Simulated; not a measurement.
GdRh, DFT, PBE, all-electron LAPW, scalar-relativistic, run on 1 thread of Arm Neoverse V1 on a shared host.

The cell is COD entry 1523669, as deposited and not checked against the literature; nothing was relaxed. The listed cell was then made from it by scaling, straining or moving an atom.

Command: `dft run input.yaml --threads 1 --pin off --max-ram 3072MiB --backend cpu --events-out ev --progress --plain --runs-dir out`

```yaml
crystal:
  lattice:
    - [3.3654747873, 0.0, 0.0]
    - [0.0, 3.3654747873, 0.0]
    - [0.0, 0.0, 3.3654747873]
  atoms:
    - { symbol: Gd, position: [0.0, 0.0, 0.0], spin: 7.0 }
    - { symbol: Rh, position: [0.5, 0.5, 0.5] }
magnetization:
  spin_polarized: true
kpoints:
  mp_grid: { grid: [10, 10, 10] }
scf:
  occupations: { method: fermi_dirac, width: 0.05 }
hamiltonian:
  xc: pbe
  pseudopotentials: { kind: all_electron, lapw: { basis_error: 0.001 } }
output:
  forces: true
  stress: true
  eigenvalues: true
```

(1) How large is the problem that the program sets up?

(2) Estimate the wall time.

(3) And the same cell and mesh by PAW (frozen-core files), asked for forces, stress, eigenvalues, efg, write_density, write_potential, elf, on the same hardware?

(4) And the same cell and mesh by crystal-made all-electron datasets, asked for forces, stress, eigenvalues, efg, on the same hardware?

## Answers

(1) 56 irreducible k-points, 341 plane waves at Γ, 41 bands.

(2) 77 s of wall time for 13 SCF iterations. Times on shared machines scatter by tens of per cent.

(3) 17 s.

(4) 42 s.
